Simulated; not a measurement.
CHF3 in its lowest state found on the top face of a (100) slab of TiC (Fm-3m (No. 225)), 4 planes, outer planes TiC (top) and TiC (bottom); 1 a cell of 36.83 Å², its atoms last:

```xyz
37
Lattice="6.0686 0.0000 0.0000 0.0000 6.0686 0.0000 0.0000 0.0000 26.6771" Properties=species:S:1:pos:R:3 pbc="T T T"
Ti    1.5172    1.5172    8.0000
Ti    1.5172    4.5515    8.0000
Ti    4.5515    1.5172    8.0000
Ti    4.5515    4.5515    8.0000
C     3.0343    3.0343    8.0000
C     3.0343    0.0000    8.0000
C     0.0000    3.0343    8.0000
C     0.0000    0.0000    8.0000
Ti    3.0343    3.0343   10.1456
Ti    3.0343    0.0000   10.1456
Ti    0.0000    3.0343   10.1456
Ti    0.0000    0.0000   10.1456
C     4.5515    4.5515   10.1456
C     4.5515    1.5172   10.1456
C     1.5172    4.5515   10.1456
C     1.5172    1.5172   10.1456
Ti    4.5517    4.5538   12.2715
Ti    4.5517    1.5151   12.2709
Ti    1.5166    4.5537   12.2718
Ti    1.5167    1.5154   12.2718
C    -0.0003   -0.0002   12.2899
C    -0.0003    3.0350   12.2848
C     3.0343   -0.0003   12.2893
C     3.0343    3.0350   12.2845
Ti   -0.0015    0.0019   14.3796
Ti   -0.0009    3.0332   14.3562
Ti    3.0355    0.0018   14.3724
Ti    3.0349    3.0334   14.3573
C     1.5178    1.5222   14.4792
C     1.5175    4.5480   14.4936
C     4.5507    1.5194   14.4876
C     4.5509    4.5497   14.4902
F     1.2248   -0.7699   19.0196
C     1.3508   -0.6720   17.6855
F     2.4728    0.0379   17.4119
F     0.2825    0.0283   17.2108
H     1.3959   -1.6555   17.2003
```

Computed with DFT PBE+D3(BJ), scalar-relativistic, plane waves, PAW. Plane waves to 420 eV, a k mesh through Γ of 3×3×1 on the computed 37-atom cell and Gaussian smearing (0.10 eV); no spin polarisation. A dipole correction removes the field between periodic images along c.

The clean top face has a work function of 4.56 eV. Adsorption changes the slab's dipole along +c by Δp = -0.0450 e·Å a cell (-0.22 D an adsorbate).

Problem. What change of work function does the Helmholtz equation give?

Solution. A sheet of dipoles makes a step in an electron's potential energy of −e·Δp/(ε0·A), and e/ε0 = 180.95 eV·Å for Δp in e·Å: −180.95 × (-0.0450)/36.83 = +0.22 eV. This is the change of φ(top) − φ(bottom). If the bottom face is unmoved, φ(top) becomes 4.79 eV.

Problem. How does that compare with the calculation?

Solution. φ(top) changes by +0.22 eV and φ(bottom) by 0.00 eV, so their difference changes by +0.22 eV. The bottom face hardly moves.

Problem. What does the sign say about the electrons?

Solution. The change of dipole points into the surface (negative end outward), so the work function rises. The molecule's own dipole can set this sign. Δp also holds the adsorbate's own dipole and the moves of the surface atoms, so it isn't a charge transfer alone.

Spin polarisation was left out, and a magnetic state may lie lower.

Wall time of the runs, where recorded: PBE+D3(BJ) cell relaxation (2 atoms), 3.3 s; PBE+D3(BJ) single point (3 runs, 5 to 37 atoms), 2.4 to 22 s each; PBE+D3(BJ) relaxation (4 runs, 5 to 37 atoms), 15 s to 15 min each. They ran on 4 threads of various AMD EPYC, Arm Neoverse and Intel Xeon processors. Launch command of the longest: `dft run input.yaml --threads 4 --pin off --max-ram 10240MiB --backend cpu --events-out ev --progress --plain --runs-dir out`. The times give a sense of scale, and aren't a controlled comparison. The hosts were shared, so the times are rough. The program was a development build.
